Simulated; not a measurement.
BaCd2P2 (P-3m1) under strain

BaCd2P2 (P-3m1) from a database structure, relaxed with r2SCAN in a PAW code. Space group P-3m1 (No. 164), trigonal; a = 4.424 Å, c = 7.597 Å in the conventional setting, 25.76 Å³ an atom. Ba has 6 P at 3.26 Å; Cd has 4 P at 2.67–2.76 Å; P has 4 Cd at 2.67–2.76 Å and 3 Ba at 3.26 Å.

The axes x, y and z are those of this cell:
```
CELL_PARAMETERS angstrom
4.42422 0.00000 0.00000
-2.21211 3.83148 0.00000
0.00000 0.00000 7.59715
ATOMIC_POSITIONS crystal
Ba 0.00000 0.00000 0.00000
Cd 0.66667 0.33333 0.36947
Cd 0.33333 0.66667 0.63053
P 0.66667 0.33333 0.73254
P 0.33333 0.66667 0.26746
```

Unstrained: With PBE the valence top lies at Γ and the conduction bottom at A, 0.769 eV higher; the smallest vertical gap, at Γ, is 0.778 eV. Least and direct gap differ so little that the kind isn't settled. The lowest empty level at Γ lies only 10 meV higher, so the place of the conduction bottom isn't settled. The r2SCAN gap is indirect, 1.119 eV (Γ to A), below the direct gap of 1.219 eV at Γ. With HSE06 the gap is 1.479 eV and direct, at Γ. The lowest empty level at A lies only 24 meV higher, so the place of the conduction bottom isn't settled. Meshes: PBE 6×6×4, r2SCAN 6×6×4, HSE06 6×6×2. Strains are changes of length per length. After each strain the atoms were relaxed again with r2SCAN in this cell and within any symmetry left, so distortions that break it or need a larger cell weren't tested; points keep the names that they have in the unstrained zone. Spin-unpolarised throughout; all numbers are computed.

Changes of the least gap in eV (an overlap counts as a negative gap):
```json
{"strain": "uniaxial +4.31 % along x", "volume change (%)": "+4.3", "space group": "C2/m", "PBE": "-0.219", "r2SCAN": "-0.243", "HSE06": "-0.232", "energy rise, r2SCAN (meV/atom)": "14.9"}
{"strain": "epitaxial +0.4 % in the xy plane, free normal strain -0.23 %", "volume change (%)": "+0.6", "space group": "P-3m1", "PBE": "-0.034", "r2SCAN": "-0.036", "HSE06": "-0.013", "energy rise, r2SCAN (meV/atom)": "0.3"}
{"strain": "biaxial -4.74 % in x and y, z held", "volume change (%)": "-9.3", "space group": "P-3m1", "PBE": "-0.010", "r2SCAN": "-0.098", "HSE06": "-0.146", "energy rise, r2SCAN (meV/atom)": "57.0"}
```

Uniaxial +4.31 % along x, other directions held. HSE06: the gap goes from 1.479 to 1.247 eV (-0.232 eV); with r2SCAN the top three valence levels at Γ, grouped 2+1 from the top over 104 meV, become 1+1+1 over 125 meV. Stress change with r2SCAN, compression positive: xx -4.05, yy -1.13, zz -1.19, yz +0.14 GPa.

Epitaxial +0.4 % in the xy plane, free normal strain -0.23 %. HSE06: the gap goes from 1.479 to 1.466 eV (-0.013 eV); with r2SCAN the top three valence levels at Γ, grouped 2+1 from the top over 104 meV, become 2+1 over 79 meV. Stress change with r2SCAN, compression positive: xx -0.48, yy -0.48, zz -0.04 GPa.

Biaxial -4.74 % in x and y, z held. HSE06: the gap goes from 1.479 to 1.333 eV (-0.146 eV); the edges move from Γ to Γ → L; with r2SCAN the top three valence levels at Γ, grouped 2+1 from the top over 104 meV, become 2+1 over 385 meV. Stress change with r2SCAN, compression positive: xx +8.44, yy +8.44, zz +3.87 GPa.

The runs are scalar-relativistic, without spin-orbit coupling.

The meshes of the hybrids are coarse, so their gaps aren't converged to the digits shown.

The splittings at Γ are without spin-orbit coupling, which regroups them where it is of like size.

Wall time of the runs with 5 atoms in the input: PBE single point (4 runs), 2.5 to 4.8 s each; r2SCAN single point (4 runs), 5.3 to 9.1 s each; HSE06 single point (4 runs), 76 s to 2.1 min each. They ran on 4 threads of Arm Neoverse V1. Launch command: `dft run input.yaml --threads 4 --pin off --max-ram 4608MiB --backend cpu --events-out ev --progress --plain --runs-dir out`. This isn't a like-for-like benchmark. The hosts were shared, and the program was a development build.
